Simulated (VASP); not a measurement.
A run of VASP 6.6.1:

Contents of INCAR:

```
SYSTEM = Al2O3
PREC     = Accurate       ! precision mode
ENCUT    = 900            ! plane-wave cutoff, eV
EDIFF    = 1E-8           ! SCF threshold, eV
ISMEAR   = 0              ! smearing method
SIGMA    = 0.05           ! smearing width, eV
LREAL    = .FALSE.        ! projectors in reciprocal space
LASPH    = .TRUE.         ! aspherical terms in the spheres
NELM     = 100            ! most SCF steps
ALGO     = Normal         ! electronic algorithm
ISIF     = 2              ! what is computed and relaxed
LWAVE    = .FALSE.        ! write WAVECAR
LCHARG   = .FALSE.        ! write CHGCAR
GGA      = PE             ! functional
NBANDS   = 20             ! bands
ADDGRID  = .FALSE.
```

Contents of KPOINTS:

```
Automatic mesh
0
G
  13 13 4
  0 0 0
```

POSCAR

```
Al2O3
1.0
    2.8843249483      0.0000000000      0.0000000000
   -1.4421624742      2.4978986780      0.0000000000
    0.0000000000      0.0000000000      9.3367544600
Al O
2 3
Direct
    0.0201740000      0.0015410000      0.8459560000
   -0.0106190000      0.0116930000      0.1469690000
    0.3593880000      0.6969930000      0.7784420000
    0.6720950000      0.3356920000      0.0006800000
    0.2965360000      0.6254120000      0.2118800000
```

Potentials or basis: VASP PAW PBE potentials, release 64 (Al, O_s).

Launch:

```sh
$ cat potpaw_PBE.64/Al/POTCAR potpaw_PBE.64/O_s/POTCAR > POTCAR
$ mpirun -np 1 vasp_std > vasp.out
```

Hardware: 1 thread of Intel(R) Xeon(R) Platinum 8259CL CPU @ 2.50GHz (Skylake/Cascade Lake), on a shared host.

**Question.** Estimate the wall time of this run.

**Answer.** It took 31 min on 1 thread of Intel(R) Xeon(R) Platinum 8259CL CPU @ 2.50GHz (Skylake/Cascade Lake), with other jobs on the host, peak memory 0.87 GiB. Counts: scf iterations 30, k points 339.
